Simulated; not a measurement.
# CSO (Cm): notebook, part 2 of 2

Earlier steps stand in the parts before.

### Step 4. Relaxation of cell and atoms, PBEsol, target pressure 10 GPa, at which the enthalpy is minimised

File input.yaml:

```yaml
crystal:
  lattice:
    - [2.600716, -3.627861, 0.0]
    - [2.600716, 3.627861, 0.0]
    - [-0.93099, 0.0, 4.141623]
  atoms:
    - { symbol: S, position: [0.311682, 0.311682, 0.998505] }
    - { symbol: O, position: [0.783742, 0.783742, 0.436429] }
    - { symbol: C, position: [0.580387, 0.580387, 0.248345] }
kpoints:
  mp_grid: { grid: [7, 7, 7] }
scf:
  occupations: { method: fermi_dirac, width: 0.05 }
hamiltonian:
  xc: pbesol
  pseudopotentials: { kind: all_electron, lapw: { basis_error: 0.002 } }
output:
  forces: true
  stress: true
relax:
  f_tol: 0.005
  max_steps: 60
  cell: { p_target: 10 }
```

Potentials or basis: all-electron LAPW, scalar-relativistic.

The run is started by

```console
$ dft run input.yaml --threads 2 --pin off --max-ram 8192MiB --backend cpu --events-out ev --progress --plain --runs-dir out
```

The program printed:

```text
Warning: RAYON_NUM_THREADS=2 ignored (pool sized by the plan → 2); use --threads N
The last accepted step is kept in <dir> (removed where the run ends without a failure and the disk answers)
LAPW: plane waves up to 14.808 Å⁻¹, error target 2.0e-3 eV per atom; small_component_spin mean_spin; C in spheres of 0.543 Å, 6 of its electrons in bands, Dirac shells []; O in spheres of 0.599 Å, 8 of its electrons in bands, Dirac shells []; S in spheres of 0.674 Å, 14 of its electrons in bands, Dirac shells [] (how accurate: hamiltonian.pseudopotentials.lapw.basis_error, Limitations)
Engine: dft, aarch64-unknown-linux-gnu
Pseudopotentials: kind: all_electron
Pseudopotential: S, LAPW, valence charge 14, lapw/all_electron/scalar/gaussian/S, Koelling and Harmon's equation, gaussian nucleus
Pseudopotential: O, LAPW, valence charge 8, lapw/all_electron/scalar/gaussian/O, Koelling and Harmon's equation, gaussian nucleus
Pseudopotential: C, LAPW, valence charge 6, lapw/all_electron/scalar/gaussian/C, Koelling and Harmon's equation, gaussian nucleus
Functional definition: PBEsol
  exchange = pbesol_x
  correlation = pbesol_c
Crystal: 3 atoms, lattice volume = 78.153 Å³
Basis set: ecut = 835.4796611572771 eV, 4285 PW (Γ), exchange–correlation at level 2
Bands: 18, of which v1, the nominal top of the filled ones, is band 14 counted from 1 (13 counted from 0)
Symmetry: 2 space group operations
Space group: Cm (ITA 8), of the structure as read, at distance tolerance 4.3e-5 Å
k-points: 100 of 343 (time reversal used)
Non-local potential: S, projectors of the file, none
Non-local potential: O, projectors of the file, none
Non-local potential: C, projectors of the file, none
Initial density: superposition of atomic densities (chi_scale 0.1, normalization cell, long waves kept (reshape's long-wave potential 0.13 eV rms))
Initial wavefunctions: plane waves of lowest kinetic energy (no species holds an atomic orbital)
Functional: x = pbesol(κ = 0.804, μ = 0.12345679012345678), c = pbesol(β = 0.046)
iter 1 solved again at ethr=1.39e-2 eV; its pass at ethr=1.00e-1 eV (dr2=3.89e0 eV) is discarded
SCF iter   1: F=—  HF=-13919.989531 eV  |F-HF|=—  |Δ(HF+E_count)|=         —  Δρ=7.15e-2  dr2=3.98e0  ethr=1.39e-2  ⟨swp⟩=2.1  Hψ=12153  notcnv=0
preconditioner: auto → none  [insulator: Δε(μ)=4.920 eV  Ē_g=11.912 eV  σ=0.050 eV  W_gap=1.00  n_scr=12 (ndim 8)  ℏωp=15.7 eV  f_vac=0.316  D(μ)=0.00/eV (n_scr^D=0)  ε∞_Penn≈2.7]
SCF iter   2: F=—  HF=-13919.586557 eV  |F-HF|=—  |Δ(HF+E_count)|=   4.03e-1  Δρ=6.02e-2  dr2=3.29e0  ethr=1.39e-2  ⟨swp⟩=3.0  Hψ=5702  notcnv=0
iter 3 solved again at ethr=7.10e-4 eV; its pass at ethr=1.18e-2 eV (dr2=1.99e-1 eV) is discarded
SCF iter   3: F=—  HF=-13918.830583 eV  |F-HF|=—  |Δ(HF+E_count)|=   7.56e-1  Δρ=1.95e-2  dr2=1.98e-1  ethr=7.10e-4  ⟨swp⟩=2.1  Hψ=9533  notcnv=0
SCF iter   4: F=—  HF=-13918.784654 eV  |F-HF|=—  |Δ(HF+E_count)|=         —  Δρ=7.48e-3  dr2=3.37e-2  ethr=7.08e-4  ⟨swp⟩=3.0  Hψ=5263  notcnv=0
the basis was enlarged: its passes take 79.3 KiB over the memory plan, 2 of 2 planned eigensolver slots
SCF iter   5: F=—  HF=-13918.775778 eV  |F-HF|=—  |Δ(HF+E_count)|=   8.88e-3  Δρ=2.56e-3  dr2=2.31e-3  ethr=1.20e-4  ⟨swp⟩=3.0  Hψ=4796  notcnv=0
SCF iter   6: F=—  HF=-13918.775353 eV  |F-HF|=—  |Δ(HF+E_count)|=   4.25e-4  Δρ=4.55e-4  dr2=8.24e-5  ethr=8.24e-6  ⟨swp⟩=2.0  Hψ=4201  notcnv=0
SCF iter   7: F=—  HF=-13918.775364 eV  |F-HF|=—  |Δ(HF+E_count)|=   1.09e-5  Δρ=6.69e-5  dr2=2.39e-6  ethr=2.94e-7  ⟨swp⟩=3.0  Hψ=4397  notcnv=0
SCF iter   8: F=—  HF=-13918.775364 eV  |F-HF|=—  |Δ(HF+E_count)|=   2.86e-7  Δρ=2.45e-5  dr2=3.99e-7  ethr=8.52e-9  ⟨swp⟩=3.0  Hψ=4474  notcnv=0
SCF iter   9: F=-13918.775364 eV  HF=-13918.775364 eV  |F-HF|=1.04e-9  |Δ(HF+E_count)|=   9.20e-8  Δρ=2.94e-6  dr2=3.98e-9  ethr=1.43e-9  ⟨swp⟩=3.0  Hψ=4479  notcnv=0
SCF 1 converged in 9 iterations: F = -13918.775364 eV  dr2 = 3.98e-9
relax step   1: F+E_penalty+E_count = -13918.77536414 eV  Δ(F+E_penalty+E_count) = +0.000e0 eV  max|allowed force component| = 7.652e-1 eV/Å  Δτ_max = 0.0000 Å  P = -0.651 GPa  Ω = 78.153 Å³  (9 SCF iters, accepted)
Crystal: 3 atoms, lattice volume = 67.898 Å³
Basis set: ecut = 917.613948128009 eV, 4285 PW (Γ), exchange–correlation at level 2
[... 140 lines left out ...]
iter 5 solved again at ethr=8.40e-11 eV; its pass at ethr=1.80e-9 eV (dr2=2.35e-8 eV) is discarded
SCF iter   5: F=-13918.323411 eV  HF=-13918.323411 eV  |F-HF|=4.14e-9  |Δ(HF+E_count)|=   2.88e-8  Δρ=1.27e-5  dr2=2.20e-8  ethr=8.40e-11  ⟨swp⟩=2.9  Hψ=7903  notcnv=0
SCF 12 converged in 5 iterations: F = -13918.323411 eV  dr2 = 2.20e-8
relax step  12: F+E_penalty+E_count = -13918.32341144 eV  Δ(F+E_penalty+E_count) = +2.808e-3 eV  max|allowed force component| = 5.518e-3 eV/Å  Δτ_max = 0.0018 Å  P = +9.988 GPa  Ω = 40.752 Å³  (5 SCF iters, accepted)
Crystal: 3 atoms, lattice volume = 40.759 Å³
Basis set: ecut = 1289.4915703048634 eV, 4275 PW (Γ), exchange–correlation at level 2
iter 1 solved again at ethr=1.67e-7 eV; its pass at ethr=1.00e-1 eV (dr2=4.68e-5 eV) is discarded
SCF iter   1: F=—  HF=-13918.323840 eV  |F-HF|=—  |Δ(HF+E_count)|=         —  Δρ=8.83e-5  dr2=1.27e-6  ethr=1.67e-7  ⟨swp⟩=4.0  Hψ=10193  notcnv=0
preconditioner: auto → none  [insulator: Δε(μ)=3.487 eV  Ē_g=14.221 eV  σ=0.050 eV  W_gap=1.00  n_scr=12 (ndim 8)  ℏωp=23.3 eV  f_vac=0.015  D(μ)=0.00/eV (n_scr^D=0)  ε∞_Penn≈3.7]
SCF iter   2: F=—  HF=-13918.323836 eV  |F-HF|=—  |Δ(HF+E_count)|=   4.57e-6  Δρ=4.34e-5  dr2=3.12e-7  ethr=4.55e-9  ⟨swp⟩=2.0  Hψ=4206  notcnv=0
SCF iter   3: F=—  HF=-13918.323836 eV  |F-HF|=—  |Δ(HF+E_count)|=   6.86e-8  Δρ=2.11e-5  dr2=2.09e-7  ethr=1.12e-9  ⟨swp⟩=3.0  Hψ=4393  notcnv=0
iter 4 solved again at ethr=2.09e-11 eV; its pass at ethr=7.48e-10 eV (dr2=5.86e-9 eV) is discarded
SCF iter   4: F=-13918.323836 eV  HF=-13918.323836 eV  |F-HF|=4.34e-9  |Δ(HF+E_count)|=   3.91e-8  Δρ=4.64e-6  dr2=5.91e-9  ethr=2.09e-11  ⟨swp⟩=2.6  Hψ=7915  notcnv=0
SCF 13 converged in 4 iterations: F = -13918.323836 eV  dr2 = 5.91e-9
relax step  13: F+E_penalty+E_count = -13918.32383556 eV  Δ(F+E_penalty+E_count) = -4.241e-4 eV  max|allowed force component| = 3.595e-4 eV/Å  Δτ_max = 0.0003 Å  P = +10.001 GPa  Ω = 40.759 Å³  (4 SCF iters, accepted)
Basis set: ecut = 1289.4915703048634 eV, 4277 PW (Γ), exchange–correlation at level 2
iter 1 solved again at ethr=2.95e-11 eV; its pass at ethr=1.00e-1 eV (dr2=8.25e-9 eV) is discarded
SCF iter   1: F=—  HF=-13918.323841 eV  |F-HF|=—  |Δ(HF+E_count)|=         —  Δρ=1.37e-5  dr2=6.65e-9  ethr=2.95e-11  ⟨swp⟩=5.8  Hψ=13227  notcnv=2  reapply=91
SCF iter   2: F=-13918.323838 eV  HF=-13918.323838 eV  |F-HF|=3.31e-7  |Δ(HF+E_count)|=   3.64e-6  Δρ=7.56e-6  dr2=6.11e-9  ethr=2.38e-11  ⟨swp⟩=3.0  Hψ=5400  notcnv=0
SCF 14 converged in 2 iterations: F = -13918.323838 eV  dr2 = 6.11e-9
relax step  14: F+E_penalty+E_count = -13918.32383805 eV  Δ(F+E_penalty+E_count) = -2.487e-6 eV  max|allowed force component| = 3.239e-4 eV/Å  Δτ_max = 0.0000 Å  P = +10.001 GPa  Ω = 40.759 Å³  stress off target by 1.25e-2 GPa  SCF on the basis re-selected at this cell (its energy is not comparable with the rows above)  (2 SCF iters)
basis re-selected at this cell: Δ(F+E_penalty+E_count) = -2.487e-6 eV, ΔP = -0.000 GPa vs the last step (what re-selecting the basis moved, after the strain that the cell walked since its last selection, with what the two solves' SCF thresholds leave and, on support functions, any second-order correction that the steps lacked; it is no measure of the basis error at this ecutwfc). This SCF's stress stands 1.25e-2 GPa from its target on what of the cell is left free (relax.cell.stress_tol is 5.00e-2 GPa) and its largest allowed force component is 3.24e-4 eV/Å (relax.f_tol is 5.00e-3 eV/Å): within both
SCF converged after 2 iterations
Free energy (F): -13918.323838 eV
Harris-Foulkes:  -13918.323838 eV  (|F-HF|=3.31e-7)
Internal energy: -13918.323838 eV  (E = F + TS)
E sigma→0 (E₀):  -13918.323838 eV
Fermi energy:    5.950124 eV
--- Per-component energies (eV) ---
  E_band       = -2843.678969
  E_kinetic    = 13962.699987
  E_xc         = -1046.469135
  E_electrostatic = -26834.554689  (all electrons and nuclei)
  E_smearing   = -0.000000  (= −TS)
  E_closure    = 0.000000  (closes the sum)
  E_atoms      = -13898.150418  (free atoms, spherical and without spin; not in F)
  Σ components = -13918.323838   (vs F -13918.323838, Δ=0.00e0)
  Basis errors (estimates in eV, not in F): energy 1.4e-3 per atom: plane waves 1.4e-3 (8.6e-4 summed), levels above the bands 3.6e-65, relativity 4.6e-7, radial functions 4.9e-5, core shells 1.0e-6; eigenvalues (radial functions only) 1.4e-6; not estimated: angular momenta, meshes, grids; target (lapw.basis_error) 2.0e-3; muffin-tin radii C 0.437 Å, O 0.482 Å, S 0.543 Å
--- Forces (eV/Å), atoms counted from 1 ---
  atom   1  S     -0.00010155     0.00000000     0.00018734
  atom   2  O      0.00034172     0.00000000     0.00007808
  atom   3  C     -0.00018667    -0.00000000    -0.00021796
  max |Σ_I F_I| component: 5.35e-5 eV/Å
--- Stress (GPa, compression-positive) ---
       10.012446       0.000000       0.000373
        0.000000       9.997800      -0.000000
        0.000373      -0.000000       9.992232
  P = ⅓ Tr σ = 10.0008 GPa (100.008 kbar)
--- Relaxed structure (12 steps of the walk, 12 accepted, 2 SCFs on fresh bases) ---
  F+E_penalty+E_count = -13918.32383805 eV   max|allowed force component| = 3.239e-4 eV/Å   (the final SCF, on the basis selected at the relaxed cell)
  cell:  # Å, volume = 40.7587 Å³
    - [2.320600745484148, -2.56175393710549, 0.1080359907103147]
    - [2.320600745484148, 2.56175393710549, 0.10803599071031517]
    - [-0.6586692834145136, 2.398728150674393e-16, 3.397426628642291]
  atoms:
    - { symbol: S, position: [0.2942704068919103, 0.2942704068919103, 0.9633991971575634] }
    - { symbol: O, position: [0.7993390846310914, 0.7993390846310913, 0.46851552730949203] }
    - { symbol: C, position: [0.5822015084769983, 0.5822015084769981, 0.2513642755329442] }
```

It took 19 min on 2 threads of Arm Neoverse V2, shared host; peak memory 5.9 GiB.

Results:

```yaml
Free_energy: -13918.3238 eV
Relaxed_volume: 13.59 Å³/atom
Relaxed_cell: a = 3.458 Å, b = 3.458 Å, c = 3.461 Å, α = 95.57°, β = 95.57°, γ = 95.59°
Space_group_after_relaxing_to_0.05_Å: R3m (No. 160)
Energy_change_on_relaxing_the_enthalpy_is_what_falls: +150.5 meV/atom
Ionic_steps: 14
Pressure_after_relaxing: 10.0 GPa
Band_gap_on_the_k_mesh: 3.49 eV
```

The path:
| step | energy change (eV) | largest force (eV/Å) | volume (Å³) |
| --- | --- | --- | --- |
| 1 | 0.0000 | 1.0145 | 78.15 |
| 2 | 0.0079 | 0.2996 | 67.90 |
| 3 | 0.0541 | 0.4205 | 59.31 |
| 4 | 0.1287 | 0.1704 | 52.54 |
| 5 | 0.2253 | 0.1240 | 47.29 |
| 6 | 0.3042 | 0.0556 | 43.90 |
| 7 | 0.4907 | 0.1585 | 40.28 |
| 8 | 0.4636 | 0.0774 | 40.65 |
| 9 | 0.4541 | 0.1205 | 40.80 |
| 10 | 0.4539 | 0.0036 | 40.80 |
| 11 | 0.4491 | 0.0023 | 40.80 |
| 12 | 0.4520 | 0.0071 | 40.75 |
| 13 | 0.4515 | 0.0004 | 40.76 |
| 14 | 0.4515 | 0.0004 | 40.76 |

Final structure:
```cif
data_structure
_symmetry_space_group_name_H-M 'P 1'
_symmetry_Int_Tables_number 1
_cell_length_a 3.4582
_cell_length_b 3.4582
_cell_length_c 3.4607
_cell_angle_alpha 95.569
_cell_angle_beta 95.569
_cell_angle_gamma 95.594
_cell_volume 40.76
loop_
_atom_site_label
_atom_site_type_symbol
_atom_site_fract_x
_atom_site_fract_y
_atom_site_fract_z
_atom_site_occupancy
S1 S 0.29427 0.29427 0.96340 1
O1 O 0.79934 0.79934 0.46852 1
C1 C 0.58220 0.58220 0.25136 1
```

Caveat: the volume moved by over 15 %; an odd mesh through Γ misses points on the zone boundary, where band edges often lie.

### Step 5. Summary

| cell | gap on the mesh (eV) | pressure (GPa) |
| --- | --- | --- |
| relaxed | 4.86 | 0.0 |
| relaxed to 5 GPa | 3.91 | 5.0 |
| relaxed to 10 GPa | 3.49 | 10.0 |

Alike in all rows: task relaxation of cell and atoms; level PBEsol; potentials or basis all-electron LAPW, scalar-relativistic; no spin polarisation; k mesh 7 × 7 × 7; smearing fermi-dirac 0.05 eV; basis error allowed 0.002 eV/atom.

Caveats: an odd mesh through Γ misses points on the zone boundary, where band edges often lie; the volume moved by over 15 % (some runs).

Compare energies only between runs with the same functional and basis.
